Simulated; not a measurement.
Ba2MgB6O12 — Mg-25 NMR of the central transition

Cell: a measured structure from the Crystallography Open Database (COD) whose atoms were relaxed with PBE, the cell held.

Space group R-3:H (No. 148); a = 7.0940, c = 16.7210 Å, γ = 120.00°.

```csv
site,Wyckoff,site symmetry,x,y,z
Ba,6c,3.,0.0000,0.0000,0.7898
Mg,3a,-3.,0.0000,0.0000,0.0000
B,18f,1,0.8312,0.0557,0.4117
O10,18f,1,0.9005,0.5705,0.4131
O16,18f,1,0.7838,0.8369,0.4114
```

One atom of each set is listed; the run and its k-mesh use a cell of 21 atoms with edges of 6.92, 6.92, 6.92 Å.

Method: Kohn–Sham DFT, PBE, plane waves and PAW, scalar-relativistic, 420 eV cutoff, Γ-centred 4×4×4 k-points, Fermi–Dirac smearing 0.02 eV.

Mg-25 has I = 5/2 and Q = 199.4 mb (Pyykkö 2018); at 18.8 T its Larmor frequency is ν₀ = 49.0 MHz. Only the quadrupole interaction is simulated: positions count from each site's isotropic chemical shift, and J coupling is left out, as are shift anisotropy and dipolar coupling, which fast spinning averages.

(1) What does the Mg-25 spectrum (fast magic-angle spinning) show for each site?

Answers

(1) 

```tsv
site	first shell	C_Q (MHz)	η	P_Q (MHz)	δ_QIS (ppm)	breadth (kHz)
Mg	6 O at 2.14 Å	-3.29	0.00	3.29	-27.1	2.85
```

δ_QIS = −(ν_Q²/30ν₀²)[I(I+1) − 3/4](1 + η²/3) × 10⁶ ppm with ν_Q = 3|C_Q|/[2I(2I−1)]; it falls as 1/B₀² in ppm, and the breadth as 1/B₀ in kHz.

An axis of threefold or higher order runs through Mg, so V_zz lies along it and η is zero.

The relaxation (8 steps) took 2.5 min of wall time (2.5 min of CPU time) and 0.7 GiB at its peak, on 1 thread of Intel Xeon Platinum 8488C (Sapphire Rapids) (x86_64; 48 cores open to the job, memory cap 3.0 GiB, no GPU), a shared host with a load of 0.8 a core.
